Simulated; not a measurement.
Runs of the program on Ta. It takes space group Im-3m (No. 229, cubic). The conventional cell has a = 3.303 Å, b = 3.303 Å, c = 3.303 Å, α = 90.00°, β = 90.00°, γ = 90.00°. Ta (site symmetry m-3m) has 8 Ta at 2.86 Å as nearest neighbours.

```csv
task,level,potentials or basis,spin,cell,k mesh,cutoff (eV),pressure (GPa),relaxed volume (Å³/atom)
band structure,LDA,"all-electron LAPW, relativistic spinors","SOC, no magnetisation",as given,8 × 8 × 8,263,(a),-
relaxation of cell and atoms,revPBE,"all-electron LAPW, scalar-relativistic",off,relaxed,11 × 11 × 11,-,0.0,18.48
band structure,PBEsol,"all-electron LAPW, relativistic spinors","SOC, no magnetisation",as given,8 × 8 × 8,263,-5.9,-
relaxation of cell and atoms,RPBE+D3(BJ),"all-electron LAPW, scalar-relativistic",off,relaxed,11 × 11 × 11,-,0.0,15.12
```

Alike in all rows: smearing fermi-dirac 0.05 eV; basis error allowed 0.001 eV/atom.

Question: Fill in the values left out.

Answer: (a) -10.8.

Caveats: the k mesh is thin for a metal, which can move the energy by tens of meV per atom (some runs); the volume moved by over 15 % (some runs); the volume moved by -16 % from the deposited cell, more than functionals usually miss (some runs).

Runs at the PBE level aren't shown here.

Wall time of the runs: revPBE cell relaxation, 28 s; RPBE+D3(BJ) cell relaxation, 32 s; LDA band structure with spin-orbit coupling, 86 s; PBEsol band structure with spin-orbit coupling, 86 s. They ran on one thread of Arm Neoverse N1 or Arm Neoverse V1. Each time covers all that its run computed. The hosts were shared, and the program was a development build.
